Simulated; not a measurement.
IrP3 (Im-3): the band gap by level of theory

All numbers come from an electronic-structure code. The values are computed, non-magnetic, and not measurements.

A 16-atom cell of IrP3 (Im-3) from a materials database, relaxed with r2SCAN. Space group Im-3 (No. 204), cubic; conventional cell a = 8.043 Å, 16.26 Å³ an atom. P is surrounded by 2 P at 2.24–2.35 Å and 2 Ir at 2.35 Å; Ir is surrounded by 6 P at 2.35 Å.

Relaxed lattice by functional, symmetry kept:
```
functional  k mesh  a (Å)  volume (Å³/atom)
       PBE   4×4×4  8.080             16.48
    r2SCAN   4×4×4  8.043             16.26
```

Gaps on the r2SCAN cell, each the least over its mesh and the special points:

| level | k mesh | gap (eV) | kind | edges | least direct gap (eV) |
| --- | --- | --- | --- | --- | --- |
| PBE | 4×4×4 | 0.12 | indirect | Γ → Γ–H (0.30) | 0.45 |
| PBE+SOC | 4×4×4 | 0.18 | indirect | Γ → Γ–H (0.30) | 0.51 |
| r2SCAN | 4×4×4 | 0.30 | indirect | Γ → Γ–H (0.30) | 0.63 |
| HSE06 | 4×4×4 | 0.72 | indirect | Γ → Γ–H (0.30) | 1.08 |

All runs use a smearing of 0.02 eV.
Wave cutoffs: 420 eV, 500 eV (r2SCAN).
Points off the special ones are mesh points or PBE's searched band edges, reused at the other levels.

HSE06 gives an indirect gap of 0.72 eV, from Γ to Γ–H (0.30 of the way from Γ); the least direct gap is 1.08 eV at Γ–H (0.10 of the way from Γ). Spin-orbit coupling changes the PBE gap by +0.06 eV, to 0.18 eV.

r2SCAN covers 30 % of the step from PBE to HSE06. Spin-orbit coupling moves the least or the direct gap by up to 0.06 eV, so it is at the margin where a tenth of an eV counts. All these functionals give a gap of the same kind, indirect.

Only the levels marked +SOC include spin-orbit coupling.

Timing: 6 timed runs behind this (inputs of 16 atoms) took 15 s to 2.7 min of wall time each (median 20 s), on one NVIDIA H100 GPU, with 2 threads of AMD EPYC 7R13 (Zen 3). For example: PBE relaxation, 15 s; r2SCAN single point, 17 s; r2SCAN relaxation, 17 s; PBE band structure, 25 s; HSE06 single point, 2.7 min. The times give a sense of scale, and aren't a controlled comparison. The hosts were shared, and the program was a development build.
